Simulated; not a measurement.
K3NbHOF7 — electric field gradients

The cell is a COD entry, ions relaxed with PBE at fixed cell.

```
K Nb H O F
1.0
     4.42000   -7.02500    0.00000
     4.42000    7.02500    0.00000
    -0.40863    0.00000    6.81776
K Nb H O F
6 2 2 2 14
Direct
  0.87362 0.67308 0.77941
  0.32692 0.12638 0.72059
  0.12638 0.32692 0.22059
  0.67308 0.87362 0.27941
  0.65554 0.34446 0.25000
  0.34446 0.65554 0.75000
  0.16702 0.83298 0.25000
  0.83298 0.16702 0.75000
  0.50000 0.50000 0.00000
  0.50000 0.50000 0.50000
  0.04208 0.95792 0.25000
  0.95792 0.04208 0.75000
  0.64358 0.60300 0.47935
  0.39700 0.35642 0.02065
  0.35642 0.39700 0.52065
  0.60300 0.64358 0.97935
  0.31631 0.68369 0.25000
  0.68369 0.31631 0.75000
  0.14181 0.77637 0.53015
  0.22363 0.85819 0.96985
  0.85819 0.22363 0.46985
  0.77637 0.14181 0.03015
  0.96676 0.59932 0.17550
  0.40068 0.03324 0.32450
  0.03324 0.40068 0.82450
  0.59932 0.96676 0.67550
```

Atom numbers follow the list; atoms alike are taken as one site, whose name carries the number of the first.

Method: Kohn–Sham DFT, PBE, plane waves and PAW, scalar-relativistic, 420 eV cutoff, Γ-centred 3×3×3 k-points, Fermi–Dirac smearing 0.02 eV.

Conventions: |V_zz| ≥ |V_yy| ≥ |V_xx|, η = (V_xx − V_yy)/V_zz, C_Q = eQV_zz/h. Directions are in the Cartesian axes of the cell vectors above, for the atom listed; none is given where the gradient is under 0.02 or η is above 0.95.

Task: Give the quadrupolar parameters of the distinct sites.

Result: 

```
site  first atom                              first shell  V_zz (10²¹ V/m²)     η  direction of V_zz (x, y, z)
  K1           1        7 F at 2.59–3.09 Å, 1 O at 2.85 Å             -1.34  0.08             0.97 -0.20 -0.16
  K5           5                       6 F at 2.61–2.74 Å              1.20  0.52              -0.21 0.00 0.98
  Nb           7        1 O at 1.76 Å, 5 F at 1.97–2.10 Å            -15.65  0.14               0.00 1.00 0.00
   H           9                2 F at 1.14 Å, angle 180°              0.85  0.19              0.95 0.26 -0.14
   O          11       1 Nb at 1.76 Å; also 2 K at 2.85 Å             -5.31  0.05               0.00 1.00 0.00
 F13          13   1 H at 1.14 Å; also 4 K at 2.59–3.31 Å             10.43  0.10             0.96 -0.25 -0.12
 F17          17       1 Nb at 2.10 Å; also 2 K at 2.68 Å              2.37  0.05               0.00 1.00 0.00
 F19          19  1 Nb at 1.98 Å; also 3 K at 2.70–2.87 Å              5.06  0.74             -0.25 -0.12 0.96
 F23          23  1 Nb at 1.97 Å; also 3 K at 2.61–3.09 Å              4.89  0.81               0.97 0.11 0.22
```

At O, F17 and F19 V_zz points along its bond to Nb (within 1°) in each case. At Nb V_zz points along its shortest bond, to O (within 1°). At H V_zz points along the line of its two bonds (within 2°).

Without spin–orbit coupling (the program notes it for Nb) the gradients can shift by some per cent, and by up to a factor of two, as the program warns.

The relaxation (9 steps) took 1.7 min of wall time (6.1 min of CPU time) and 1.6 GiB at its peak, on 4 threads of Intel Xeon Processor @ 2.70GHz (x86_64; 62 cores open to the job, memory cap 8.0 GiB, no GPU), a shared host with a load of 0.9 a core.
